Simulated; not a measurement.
Crystal: TaMoW.

```
W Ta Mo
1.0
     0.00000    2.28605    6.74685
     1.60195    0.00000    6.74685
     1.60195    2.28605    0.00000
W Ta Mo
1 1 1
Cartesian
  1.6019 2.2861 4.5351
  1.6019 2.2861 8.9910
  1.6019 2.2861 13.4613
```

The cell comes from a database or a generator and needn't be the stable form of this composition.

Base run:

* Program: an electronic-structure code
* Functional: LDA
* Potentials or basis: all-electron LAPW, scalar-relativistic
* Cutoff: 257 eV
* Density cutoff: 1030 eV
* Basis error allowed: 0.002 eV/atom
* k mesh: 10 × 10 × 10
* Occupations: fermi-dirac, width 0.05 eV
* Spin: no spin polarisation

Its results: pressure -11.1 GPa; largest force 0.037 eV/Å.

Task: The run is repeated on the same cell with these changes: functional from LDA to PBEsol. What comes out?

Result: Pressure -6.0 GPa; largest force 0.030 eV/Å.

PBEsol binds less tightly than LDA, so the same cell stands under more pressure.

Not every run made on this cell is shown here.

Wall times with 3 atoms in the input: LDA band structure, 3.2 min; PBEsol band structure, 3.4 min. They ran on 2 threads of Arm Neoverse V1. The times give a sense of scale, and aren't a controlled comparison. The hosts were shared, so the times are rough. The program was a development build.
